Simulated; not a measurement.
Debugging a convergence test of the plane-wave cutoff of Rh, space group Fm-3m (unnamed code's Python interface).

The script reads `POSCAR`:
```text
Rh
1.0
   0.00000000    1.89785000    1.89785000
   1.89785000    0.00000000    1.89785000
   1.89785000    1.89785000    0.00000000
Rh
1
Direct
   0.00000000    0.00000000    0.00000000
```

Notebook, run cell by cell (the value of a cell's last expression is shown):

**Cell 1**
```python
import dft as az
from ase.io import read
from tabulate import tabulate
```

**Cell 2**
```python
config = {
    "k_length": 32,
    "smearing": "Marzari-Vanderbilt",
    "scf_tol": 1e-09,
}
```

**Cell 3**
```python
atoms = read("POSCAR", format="vasp")
rh = az.Crystal.from_ase(atoms)
```

**Cell 4**
```python
rh.resolved().sites[-1]
```
Output:
```text
Site(symbol='Rh', position=(0.0, 0.0, 0.0), moment=None, axis=None, held=None, saved=None)
```

**Cell 5**
```python
model = (
    rh.calculation()
    .functional(az.Functional.PBE)
    .kpoints(length=config["k_length"])  # the mesh must be finer for metals
    .occupations(config["smearing"])
    .scf(tolerance=config["scf_tol"])
    .stress()
)
```

**Cell 6**
```python
rows = []
for value in [300, 375, 450, 525, 600]:
    report = model.basis(value).run(cores=2).report
    rows.append((value, report["free_energy_ev"] / len(report["lattice"]["sites"]), report["n_iterations"], sum(report["stress_gpa"][i][i] for i in range(3)) / 3, report["n_pw"]))
```
Output:
```text
Traceback (most recent call last):
  File "<cell 6>", line 3, in <module>
    report = model.basis(value).run(cores=2).report
             ~~~~~~~~~~~~~~~~~~~~~~^^^^^^^^^
TypeError: Calculation.run() got an unexpected keyword argument 'cores'
```

Find the fault and give the corrected session.

The fault: run() has no such keyword. The correction:

```diff
--- before
+++ after
@@
 for value in [300, 375, 450, 525, 600]:
-    report = model.basis(value).run(cores=2).report
+    report = model.basis(value).run().report
     rows.append((value, report["free_energy_ev"] / len(report["lattice"]["sites"]), report["n_iterations"], sum(report["stress_gpa"][i][i] for i in range(3)) / 3, report["n_pw"]))
```

Run as a notebook:

(earlier cells as before)

In [6]:
```python
rows = []
for value in [300, 375, 450, 525, 600]:
    report = model.basis(value).run().report
    rows.append((value, report["free_energy_ev"] / len(report["lattice"]["sites"]), report["n_iterations"], sum(report["stress_gpa"][i][i] for i in range(3)) / 3, report["n_pw"]))
```
```text
DeckWarning: basis.ecutwfc = 300 eV is below the records' recommended 420 eV, and the density's cutoff is lower with it unless basis.ecutrho_ratio is high enough to keep the records' density cutoff: compare with a run at a higher cutoff
DeckWarning: output.stress: scf.convergence.dr2_threshold = 1e-9 eV is looser than the 1e-10 eV advised for a printed stress (1e-10 eV for each atom of the cell: 1). What an SCF threshold leaves in a stress goes as its square root, and in the free energy as the threshold itself, and one threshold admits the most on a [...]
DeckWarning: basis.ecutwfc = 375 eV is below the records' recommended 420 eV, and the density's cutoff is lower with it unless basis.ecutrho_ratio is high enough to keep the records' density cutoff: compare with a run at a higher cutoff
```

In [7]:
```python
print(tabulate(rows, headers=["cutoff (eV)", "F/atom (eV)", "iterations", "P (GPa)", "plane waves"], floatfmt=".4f", tablefmt="grid"))
```
```text
+---------------+---------------+--------------+-----------+---------------+
|   cutoff (eV) |   F/atom (eV) |   iterations |   P (GPa) |   plane waves |
+===============+===============+==============+===========+===============+
|           300 |    -6402.7246 |            6 |    8.2361 |           169 |
+---------------+---------------+--------------+-----------+---------------+
|           375 |    -6402.8784 |            6 |    7.3484 |           229 |
+---------------+---------------+--------------+-----------+---------------+
|           450 |    -6402.8821 |            6 |    7.3365 |           307 |
+---------------+---------------+--------------+-----------+---------------+
|           525 |    -6402.8835 |            6 |    7.3161 |           339 |
+---------------+---------------+--------------+-----------+---------------+
|           600 |    -6402.8836 |            6 |    7.3151 |           459 |
+---------------+---------------+--------------+-----------+---------------+
```

In [8]:
```python
# the last row is the reference
for row in rows[:-1]:
    shift = 1000 * (row[1] - rows[-1][1])
    print(f"{row[0]}: {shift:+.2f} meV/atom" + ("  (within 2 meV)" if abs(shift) < 2 else ""))
```
```text
300: +159.02 meV/atom
375: +5.17 meV/atom
450: +1.47 meV/atom  (within 2 meV)
525: +0.14 meV/atom  (within 2 meV)
```

What to keep in mind:
- No spin polarisation was allowed.
- Of the deposited cell: the entry's cell lengths or inner coordinates differ somewhat from later room-temperature determinations.
- Pressure is positive in compression.
- Warnings are shown shortened and without file and line.
- Shifts are counted from the last row, which is itself no proven limit.
- Wall time of the script: 8.9 s on 1 thread of Arm Neoverse V1, on a shared host, peak memory 0.41 GiB.
